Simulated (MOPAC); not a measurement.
# Li2O at PM7: moving one setting at a time, part 2 of 2

Which settings matter? One reference run, then one change at a time; some changes are unwise on purpose.

MOPAC 23.2.5. The steps go on from the part before.

## (6) Change: CUTOFP = 40

Input file run.mop:

```
PM7 1SCF CUTOFP=40 GRADIENTS AUX(PRECISION=6) THREADS=1
crystal as a cluster of 2x2x2 conventional cells

Li 5.715923 1 1.143185 1 1.143185 1
Li 8.002292 1 3.429554 1 3.429554 1
O 4.572738 1 0.000000 1 0.000000 1
Li 8.002292 1 3.429554 1 1.143185 1
Li 1.143185 1 5.715923 1 3.429554 1
O 6.859107 1 2.286369 1 0.000000 1
Li 8.002292 1 1.143185 1 3.429554 1
Li 1.143185 1 3.429554 1 5.715923 1
O 6.859107 1 0.000000 1 2.286369 1
Li 1.143185 1 1.143185 1 1.143185 1
Li 3.429554 1 3.429554 1 3.429554 1
O 0.000000 1 0.000000 1 0.000000 1
Li 3.429554 1 3.429554 1 1.143185 1
Li 5.715923 1 5.715923 1 3.429554 1
O 2.286369 1 2.286369 1 0.000000 1
Li 5.715923 1 5.715923 1 1.143185 1
Li 8.002292 1 8.002292 1 3.429554 1
O 4.572738 1 4.572738 1 0.000000 1
Li 8.002292 1 8.002292 1 1.143185 1
Li 1.143185 1 1.143185 1 3.429554 1
O 6.859107 1 6.859107 1 0.000000 1
Li 3.429554 1 1.143185 1 3.429554 1
Li 5.715923 1 3.429554 1 5.715923 1
O 2.286369 1 0.000000 1 2.286369 1
Li 5.715923 1 3.429554 1 3.429554 1
Li 8.002292 1 5.715923 1 5.715923 1
O 4.572738 1 2.286369 1 2.286369 1
Li 8.002292 1 5.715923 1 3.429554 1
Li 1.143185 1 8.002292 1 5.715923 1
O 6.859107 1 4.572738 1 2.286369 1
Li 5.715923 1 1.143185 1 5.715923 1
Li 8.002292 1 3.429554 1 8.002292 1
O 4.572738 1 0.000000 1 4.572738 1
Li 8.002292 1 3.429554 1 5.715923 1
Li 1.143185 1 5.715923 1 8.002292 1
O 6.859107 1 2.286369 1 4.572738 1
Li 8.002292 1 1.143185 1 8.002292 1
Li 1.143185 1 3.429554 1 1.143185 1
O 6.859107 1 0.000000 1 6.859107 1
Li 1.143185 1 5.715923 1 1.143185 1
Li 3.429554 1 8.002292 1 3.429554 1
O 0.000000 1 4.572738 1 0.000000 1
Li 3.429554 1 8.002292 1 1.143185 1
Li 5.715923 1 1.143185 1 3.429554 1
O 2.286369 1 6.859107 1 0.000000 1
Li 1.143185 1 3.429554 1 3.429554 1
Li 3.429554 1 5.715923 1 5.715923 1
O 0.000000 1 2.286369 1 2.286369 1
Li 3.429554 1 5.715923 1 3.429554 1
Li 5.715923 1 8.002292 1 5.715923 1
O 2.286369 1 4.572738 1 2.286369 1
Li 5.715923 1 8.002292 1 3.429554 1
Li 8.002292 1 1.143185 1 5.715923 1
O 4.572738 1 6.859107 1 2.286369 1
Li 1.143185 1 1.143185 1 5.715923 1
Li 3.429554 1 3.429554 1 8.002292 1
O 0.000000 1 0.000000 1 4.572738 1
Li 3.429554 1 3.429554 1 5.715923 1
Li 5.715923 1 5.715923 1 8.002292 1
O 2.286369 1 2.286369 1 4.572738 1
Li 5.715923 1 5.715923 1 5.715923 1
Li 8.002292 1 8.002292 1 8.002292 1
O 4.572738 1 4.572738 1 4.572738 1
Li 8.002292 1 8.002292 1 5.715923 1
Li 1.143185 1 1.143185 1 8.002292 1
O 6.859107 1 6.859107 1 4.572738 1
Li 3.429554 1 1.143185 1 8.002292 1
Li 5.715923 1 3.429554 1 1.143185 1
O 2.286369 1 0.000000 1 6.859107 1
Li 5.715923 1 3.429554 1 8.002292 1
Li 8.002292 1 5.715923 1 1.143185 1
O 4.572738 1 2.286369 1 6.859107 1
Li 8.002292 1 5.715923 1 8.002292 1
Li 1.143185 1 8.002292 1 1.143185 1
O 6.859107 1 4.572738 1 6.859107 1
Li 1.143185 1 8.002292 1 3.429554 1
Li 3.429554 1 1.143185 1 5.715923 1
O 0.000000 1 6.859107 1 2.286369 1
Li 1.143185 1 5.715923 1 5.715923 1
Li 3.429554 1 8.002292 1 8.002292 1
O 0.000000 1 4.572738 1 4.572738 1
Li 3.429554 1 8.002292 1 5.715923 1
Li 5.715923 1 1.143185 1 8.002292 1
O 2.286369 1 6.859107 1 4.572738 1
Li 1.143185 1 3.429554 1 8.002292 1
Li 3.429554 1 5.715923 1 1.143185 1
O 0.000000 1 2.286369 1 6.859107 1
Li 3.429554 1 5.715923 1 8.002292 1
Li 5.715923 1 8.002292 1 1.143185 1
O 2.286369 1 4.572738 1 6.859107 1
Li 5.715923 1 8.002292 1 8.002292 1
Li 8.002292 1 1.143185 1 1.143185 1
O 4.572738 1 6.859107 1 6.859107 1
Li 1.143185 1 8.002292 1 8.002292 1
Li 3.429554 1 1.143185 1 1.143185 1
O 0.000000 1 6.859107 1 6.859107 1
Tv 9.145476 1 0.000000 1 0.000000 1
Tv 0.000000 1 9.145476 1 0.000000 1
Tv 0.000000 1 0.000000 1 9.145476 1
```

The run is started by

```bash
$ mopac run.mop
```

The program printed:

```text
[... start of the log left out ...]
    88        Li          3.4296      5.7159      8.0023
    89        Li          5.7159      8.0023      1.1432
    90         O          2.2864      4.5727      6.8591
    91        Li          5.7159      8.0023      8.0023
    92        Li          8.0023      1.1432      1.1432
    93         O          4.5727      6.8591      6.8591
    94        Li          1.1432      8.0023      8.0023
    95        Li          3.4296      1.1432      1.1432
    96         O          0.0000      6.8591      6.8591

 General Reference for PM7:
 "Optimization of Parameters for Semiempirical Methods VI: More Modifications to the
 NDDO Approximations and Re-optimization of Parameters", J. J. P. Stewart, J. Mol. Mod., 1:32, 19 (2013)

           Empirical Formula: O32 Li64  =    96 atoms

          Excessive size of lattice vector summation
          To avoid this problem, pack atoms more tightly in the central unit cell (try MAKPOL)
          To over-ride this safety check, add keyword 'GEO-OK'

 ******************************************************************************
 *                                                                            *
 *     Error and normal termination messages reported in this calculation     *
 *                                                                            *
 * Excessive size of lattice vector summation                                 *
 * JOB ENDED NORMALLY                                                         *
 *                                                                            *
 ******************************************************************************

 TOTAL JOB TIME:             0.00 SECONDS

 == MOPAC DONE ==
```

Wall time 0.05 s (1 thread of Arm Neoverse V1, shared host); peak memory 0.015 GiB.

The program refused the job: «Excessive size of lattice vector summation».

## (7) Change: SCFCRT = 1e-2

run.mop, as its differences from that of step 6:

```diff
@@ -1,2 +1,2 @@
-PM7 1SCF CUTOFP=40 GRADIENTS AUX(PRECISION=6) THREADS=1
+PM7 1SCF SCFCRT=1.D-2 GRADIENTS AUX(PRECISION=6) THREADS=1
 crystal as a cluster of 2x2x2 conventional cells
```

The run is started by

```bash
$ mopac run.mop
```

The program printed, cut to the lines that bear on the results:

```text
[...]
           Empirical Formula: O32 Li64  =    96 atoms
[...]
     SCF FIELD WAS ACHIEVED
[...]
                                                       MOPAC v23.2.5 Linux
          FINAL HEAT OF FORMATION =      -4850.83864 KCAL/MOL =  -20295.90885 KJ/MOL
          H.o.F. per unit cell    =       -151.58871 KCAL, for 32 unit cells, unit cell = O1 Li2
          GRADIENT NORM           =         91.93167          =       9.38274 PER ATOM
          IONIZATION POTENTIAL    =          6.948485 EV
          HOMO LUMO ENERGIES (EV) =         -6.948  3.170
          NO. OF FILLED LEVELS    =        128
          MOLECULAR WEIGHT        =        956.1408         POINT GROUP:  C3v
          VOLUME OF UNIT CELL     =        764.925 CUBIC ANGSTROMS
          DENSITY                 =          2.076 GRAMS/CC
                              A   =          9.145 ANGSTROMS
                              B   =          9.145 ANGSTROMS
                              C   =          9.145 ANGSTROMS
[...]
              NET ATOMIC CHARGES AND DIPOLE CONTRIBUTIONS
  ATOM NO.   TYPE          CHARGE      No. of ELECS.   s-Pop       p-Pop
    1         Li           0.832124        0.1679     0.16703     0.00085
    2         Li           0.832121        0.1679     0.16703     0.00085
    3          O          -1.664249        7.6642     1.84301     5.82124
    4         Li           0.832125        0.1679     0.16703     0.00085
    5         Li           0.832127        0.1679     0.16703     0.00085
    6          O          -1.664260        7.6643     1.84302     5.82124
    7         Li           0.832124        0.1679     0.16703     0.00085
    8         Li           0.832128        0.1679     0.16703     0.00085
    9          O          -1.664261        7.6643     1.84303     5.82124
   10         Li           0.832131        0.1679     0.16702     0.00085
   11         Li           0.832120        0.1679     0.16703     0.00085
   12          O          -1.664237        7.6642     1.84300     5.82124
[...]
 * JOB ENDED NORMALLY *
[...]
```

Run time: 4.2 s. Hardware: 1 thread of Arm Neoverse V1, shared host; peak memory 0.041 GiB.

Against the reference run the gap moves by 0.00 eV and the energy by 0.0 meV/atom.

## (8) Change: cluster = 1x1x1

Input file run.mop:

```
PM7 1SCF GRADIENTS AUX(PRECISION=6) THREADS=1
crystal as a cluster of 1x1x1 conventional cells

Li 1.143185 1 1.143185 1 1.143185 1
Li 3.429554 1 3.429554 1 3.429554 1
O 0.000000 1 0.000000 1 0.000000 1
Li 3.429554 1 3.429554 1 1.143185 1
Li 1.143185 1 1.143185 1 3.429554 1
O 2.286369 1 2.286369 1 0.000000 1
Li 3.429554 1 1.143185 1 3.429554 1
Li 1.143185 1 3.429554 1 1.143185 1
O 2.286369 1 0.000000 1 2.286369 1
Li 1.143185 1 3.429554 1 3.429554 1
Li 3.429554 1 1.143185 1 1.143185 1
O 0.000000 1 2.286369 1 2.286369 1
Tv 4.572738 1 0.000000 1 0.000000 1
Tv 0.000000 1 4.572738 1 0.000000 1
Tv 0.000000 1 0.000000 1 4.572738 1
```

The run is started by

```bash
$ mopac run.mop
```

The program printed:

```text
[... start of the log left out ...]
     4        Li          3.4296      3.4296      1.1432
     5        Li          1.1432      1.1432      3.4296
     6         O          2.2864      2.2864      0.0000
     7        Li          3.4296      1.1432      3.4296
     8        Li          1.1432      3.4296      1.1432
     9         O          2.2864      0.0000      2.2864
    10        Li          1.1432      3.4296      3.4296
    11        Li          3.4296      1.1432      1.1432
    12         O          0.0000      2.2864      2.2864

 General Reference for PM7:
 "Optimization of Parameters for Semiempirical Methods VI: More Modifications to the
 NDDO Approximations and Re-optimization of Parameters", J. J. P. Stewart, J. Mol. Mod., 1:32, 19 (2013)

           Empirical Formula: O4 Li8  =    12 atoms

          Excessive size of lattice vector summation
          To avoid this problem, pack atoms more tightly in the central unit cell (try MAKPOL)
          To over-ride this safety check, add keyword 'GEO-OK'

 ******************************************************************************
 *                                                                            *
 *     Error and normal termination messages reported in this calculation     *
 *                                                                            *
 * Excessive size of lattice vector summation                                 *
 * JOB ENDED NORMALLY                                                         *
 *                                                                            *
 ******************************************************************************

 TOTAL JOB TIME:             0.00 SECONDS

 == MOPAC DONE ==
```

Run time: 0.05 s. Hardware: 1 thread of Arm Neoverse V1, shared host; peak memory 0.015 GiB.

The program refused the job: «Excessive size of lattice vector summation».

## (9) What moved

What follows sums up all 2 parts.

| change | ends | gap (eV) | energy (meV/atom) | pressure (GPa) | time |
| --- | --- | --- | --- | --- | --- |
| none | converged | 10.12 | 0 | – | 4.3 s |
| method = PM6-ORG | refused | – | – | – | 0.05 s |
| CUTOFP = 10 | converged | +0.10 | -64.5 | – | 1 s |
| method = AM1 | converged | +1.96 | – | – | 4.6 s |
| CUTOFP = 40 | refused | – | – | – | 0.05 s |
| SCFCRT = 1e-2 | converged | 0.00 | 0.0 | – | 4.2 s |
| cluster = 1x1x1 | refused | – | – | – | 0.05 s |

The first row holds values, the others changes from it. Keys are the program's: temperature in eV (tblite) or K (CP2K), cutoffs in Ry, CUTOFP in Å. Among the numerical settings, CUTOFP = 10 moves the energy most (-64.5 meV/atom). 3 of the 6 changes gave no result. The changed runs test settings; they are no properties of the crystal.
